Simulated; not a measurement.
LaSb2

Computed with an electronic-structure code (plane waves, PAW, 420 eV cutoff): PBE, scalar-relativistic, no spin polarisation, 6×6×2 k-mesh, Gaussian smearing of 0.05 eV; PAW files: the program's generated set soft_2.

```xyz
12
Lattice="3.1832 -3.1262 0.0000 3.1832 3.1262 0.0000 0.0000 0.0000 18.7216" Properties=species:S:1:pos:R:3 pbc="T T T"
La    3.1832   -0.8401   16.6748
La    3.1832    0.8401    2.0468
La    3.1832   -2.2862    7.3140
La    3.1832    2.2862   11.4076
Sb    3.1832   -0.8107   10.5351
Sb    3.1832    0.8107    8.1865
Sb    3.1832   -2.3155    1.1743
Sb    3.1832    2.3155   17.5473
Sb    4.7748    0.8151   14.0412
Sb    4.7748   -0.8151    4.6804
Sb    1.5916   -0.8151    4.6804
Sb    1.5916    0.8151   14.0412
```

The chain of runs began from a structure of the Materials Project database, expanded in volume; all values here are this work's own. Such entries can be computed or ordered models and not known phases.

The geometry was relaxed with PBE and stays fixed; the gap of the first row includes a band path, the others are on their meshes. A negative pressure means that the level wants a smaller cell.

```
 level         k-mesh  gap (eV)  P (GPa)  f electrons (Löwdin)  rough cost (core-min)
   PBE          6×6×2     metal      0.0                  0.20                      –
r²SCAN  6×6×2, 500 eV     metal     -0.1                  0.19                    1.4
PBEsol          6×6×2     metal     -2.7                  0.20                    0.6
   LDA          6×6×2     metal     -4.1                  0.21                    0.7
```

Question: And under PBE with spin–orbit coupling (6×6×2): gap, pressure?

Answer: Gap zero (metallic), pressure 0.0 GPa; cost of the order of 10 core-minutes.

**Why the levels differ.**

To first order a pressure P at this geometry moves the equilibrium volume by ΔV/V ≈ P/B0, with B0 = 52 GPa from PBE's equation of state: PBEsol −2.70/52.1 = −5.2 %, about 29.4 Å³/atom; LDA −4.05/52.1 = −7.8 %, about 28.6 Å³/atom (from 31.05). These are estimates, not relaxations, and those over 6 % overshoot where the cell shrinks, since it stiffens.

The pressures rise from LDA over PBEsol to PBE. The gradient terms favour an uneven density and so weaken the binding; PBEsol's are smaller than PBE's, and LDA has none.

Pressures are a third of the stress tensor's trace; costs are rough, on shared cores (Intel(R) Xeon(R) 6975P-C (Granite Rapids)).
